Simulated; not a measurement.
**MgSiH2O4 under strains and displacements**

Level of theory: DFT PBE, scalar-relativistic, plane waves, PAW.

Settings: cutoff 420 eV, Γ-centred mesh 6×8×6 on the computed 8-atom cell, Gaussian smearing of 0.02 eV; no spin polarisation.

Reference cell:

```xyz
8
Lattice="4.3351 0.0000 0.0000 0.0000 2.8596 0.0000 -0.2799 0.0000 4.7930" Properties=species:S:1:pos:R:3 pbc="T T T"
Mg    2.0360    1.4298    2.2785
Si    0.0036    0.0000    0.0118
H     4.0972    0.0000    2.4775
H     1.7454    1.4298    4.6562
O     0.8833    0.0000    1.4815
O     0.8350    1.4298    4.1192
O     3.2949    0.0000    3.1569
O     3.3164    1.4298    0.5100
```

Each variant moves atoms of this cell by the vectors given, if any (Å), and then applies a symmetric strain (tensor components, Cartesian axes). The reference cell isn't relaxed at this level. Energies are per atom at zero smearing, counted from the lowest variant. Pressure is positive in compression.

1. strain (xx yy zz yz xz xy, %) 3.64 -5.38 -5.34 0.00 -1.47 0.00; moves: Mg1 (0.052, 0.000, 0.053); Si2 (-0.059, 0.000, 0.066); H3 (-0.030, 0.000, 0.053); H4 (-0.015, 0.000, -0.123); O5 (0.050, 0.000, 0.117); O6 (-0.062, 0.000, -0.004); O7 (0.083, 0.000, -0.023); O8 (-0.020, 0.000, -0.140)
2. strain (xx yy zz yz xz xy, %) -2.73 6.51 -2.24 0.00 -0.63 0.00; moves: Mg1 (0.044, 0.000, -0.048); Si2 (-0.068, 0.000, -0.008); H3 (-0.004, 0.000, 0.035); H4 (-0.014, 0.000, 0.031); O5 (0.018, 0.000, 0.000); O6 (0.020, 0.000, -0.086); O7 (0.050, 0.000, 0.068); O8 (-0.045, 0.000, 0.008)
3. strain (xx yy zz yz xz xy, %) -0.57 -2.85 -4.29 0.00 -0.62 0.00; moves: Mg1 (-0.071, 0.000, -0.060); Si2 (-0.043, 0.000, 0.104); H3 (0.080, 0.000, -0.061); H4 (0.073, 0.000, 0.071); O5 (0.050, 0.000, -0.136); O6 (-0.083, 0.000, 0.024); O7 (-0.059, 0.000, 0.061); O8 (0.054, 0.000, -0.004)
4. strain (xx yy zz yz xz xy, %) 5.65 3.97 5.30 0.00 -0.94 0.00; moves: Mg1 (0.015, 0.000, -0.045); Si2 (0.037, 0.000, 0.037); H3 (0.030, 0.000, -0.065); H4 (-0.071, 0.000, -0.022); O5 (-0.005, 0.000, 0.075); O6 (0.015, 0.000, -0.048); O7 (-0.045, 0.000, 0.032); O8 (0.024, 0.000, 0.035)
5. strain (xx yy zz yz xz xy, %) -2.40 -2.09 -3.56 0.00 -2.00 0.00; moves: Mg1 (0.028, 0.000, 0.076); Si2 (0.087, 0.000, -0.120); H3 (-0.053, 0.000, -0.016); H4 (-0.105, 0.000, -0.020); O5 (0.052, 0.000, -0.117); O6 (-0.019, 0.000, 0.135); O7 (0.011, 0.000, 0.034); O8 (0.000, 0.000, 0.028)
6. strain (xx yy zz yz xz xy, %) -4.55 -5.70 1.64 0.00 6.00 0.00; moves: Mg1 (0.038, 0.000, -0.032); Si2 (0.013, 0.000, 0.093); H3 (0.001, 0.000, -0.047); H4 (0.023, 0.000, -0.095); O5 (-0.005, 0.000, 0.140); O6 (0.078, 0.000, -0.005); O7 (-0.142, 0.000, -0.096); O8 (-0.005, 0.000, 0.041)
7. strain (xx yy zz yz xz xy, %) 5.05 2.18 1.92 0.00 -0.38 0.00; moves: Mg1 (0.014, 0.000, 0.004); Si2 (-0.045, 0.000, -0.024); H3 (0.016, 0.000, 0.014); H4 (-0.002, 0.000, 0.007); O5 (0.022, 0.000, 0.000); O6 (-0.018, 0.000, 0.006); O7 (0.024, 0.000, 0.030); O8 (-0.011, 0.000, -0.038)
8. strain (xx yy zz yz xz xy, %) -0.09 7.64 3.37 0.00 2.97 0.00; moves: Mg1 (-0.044, 0.000, -0.013); Si2 (-0.187, 0.000, 0.080); H3 (0.169, 0.000, -0.161); H4 (0.087, 0.000, -0.071); O5 (-0.178, 0.000, 0.110); O6 (0.143, 0.000, 0.023); O7 (-0.016, 0.000, 0.055); O8 (0.027, 0.000, -0.022)
9. strain (xx yy zz yz xz xy, %) -0.54 10.49 3.51 0.00 -3.77 0.00; moves: Mg1 (-0.020, 0.000, -0.006); Si2 (0.011, 0.000, -0.004); H3 (-0.007, 0.000, 0.023); H4 (0.008, 0.000, 0.007); O5 (-0.006, 0.000, -0.025); O6 (0.044, 0.000, 0.003); O7 (-0.029, 0.000, 0.036); O8 (-0.001, 0.000, -0.034)
10. strain (xx yy zz yz xz xy, %) -0.30 -1.16 -0.32 1.00 -0.93 0.21; moves: Mg1 (-0.043, 0.020, 0.000); Si2 (-0.002, -0.015, 0.014); H3 (-0.012, -0.022, -0.001); H4 (0.004, 0.023, 0.016); O5 (0.040, 0.014, -0.016); O6 (-0.003, 0.001, -0.013); O7 (0.006, -0.024, -0.008); O8 (0.011, 0.003, 0.008)
11. strain (xx yy zz yz xz xy, %) -1.36 -5.70 -4.30 0.00 6.00 0.00; moves: Mg1 (0.006, 0.000, 0.039); Si2 (-0.101, 0.000, 0.139); H3 (0.048, 0.000, -0.176); H4 (-0.047, 0.000, -0.177); O5 (-0.029, 0.000, -0.063); O6 (-0.013, 0.000, 0.151); O7 (0.072, 0.000, 0.187); O8 (0.065, 0.000, -0.100)
12. strain (xx yy zz yz xz xy, %) -0.65 -1.39 -1.16 0.00 1.00 0.00; moves: Mg1 (-0.416, 0.000, -0.189); Si2 (0.077, 0.000, -0.060); H3 (0.331, 0.000, 0.117); H4 (-0.177, 0.000, 0.084); O5 (-0.078, 0.000, -0.036); O6 (0.229, 0.000, -0.137); O7 (0.090, 0.000, 0.167); O8 (-0.055, 0.000, 0.053)

```tsv
result	ΔE (meV/atom)	P (GPa)	largest force (eV/Å)	gap on mesh (eV)
A	62.1	2.10	2.99	4.29
B	115.5	-13.19	2.74	3.22
C	258.3	34.45	9.93	4.76
D	422.6	48.27	8.82	4.57
E	483.0	25.75	6.63	3.32
F	141.5	22.57	4.62	5.01
G	227.3	24.40	8.07	5.17
H	183.4	23.00	3.85	4.09
I	126.8	-22.27	2.40	3.12
J	175.1	-9.52	4.24	2.49
K	43.6	-14.98	1.84	3.68
L	0.0	4.33	0.76	5.16
```

(1) Which variant gave which result?

Answers

(1) A is 2, B is 9, C is 5, D is 11, E is 12, F is 1, G is 3, H is 6, I is 4, J is 8, K is 7, L is 10.

Time and hardware: 12 timed runs behind this (PBE single point; inputs of 8 atoms) took 22 to 47 s of wall time each (median 25 s), on one thread (processor not recorded). Launch command: `dft run input.yaml --threads 1 --pin off --max-ram 2560MiB --backend cpu --events-out ev --progress --plain --runs-dir out`. The program was a development build.
